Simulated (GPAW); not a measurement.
Crystal: ZrS.

```xyz
2
Lattice="0.0000 2.6250 2.6250 2.6250 0.0000 2.6250 2.6250 2.6250 0.0000" Properties=species:S:1:pos:R:3 pbc="T T T"
Zr    0.0000    0.0000    0.0000
S     2.6250    2.6250    2.6250
```

- Program: GPAW 26.7.0
- Task: relaxation of cell and atoms
- Functional: PBEsol
- Potentials or basis: PAW data sets generated in the run's folder for this functional
- Cutoff: 600 eV
- Basis: pw
- k mesh: 9 × 9 × 9
- Occupations: fermi-dirac, width 0.05 eV
- Spin: no spin polarisation

At the start: pressure -7.0 GPa; volume 18.09 Å³/atom.

Q: Where does the relaxation end?

A: Over 4 steps the energy falls by 20.9 meV/atom and the volume is 17.16 Å³/atom (-5.1 %); space group Fm-3m (No. 225, to 0.05 Å).

The path:
| step | energy change (eV) | largest force (eV/Å) | pressure (GPa) | volume (Å³) |
| --- | --- | --- | --- | --- |
| 1 | 0.0000 | 0.0000 | -7.02 | 36.18 |
| 2 | -0.0225 | 0.0000 | -4.95 | 35.57 |
| 3 | -0.0416 | 0.0000 | 0.37 | 34.23 |
| 4 | -0.0417 | 0.0000 | -0.02 | 34.32 |

Final structure:
```yaml
crystal:
  lattice:
    - [0.00000, 2.57924, 2.57924]
    - [2.57924, 0.00000, 2.57924]
    - [2.57924, 2.57924, 0.00000]
  atoms:
    - { symbol: Zr, position: [0.00000, 0.00000, 0.00000] }
    - { symbol: S, position: [0.50000, 0.50000, 0.50000] }
```

Caveat: the real-space grid changes only in steps as the cell moves.

Cost: the PBEsol cell relaxation behind this (2 atoms in its input) needed 63 s of wall time on one thread of Intel Xeon 6975P-C (Granite Rapids). The host was shared, so the time is rough.
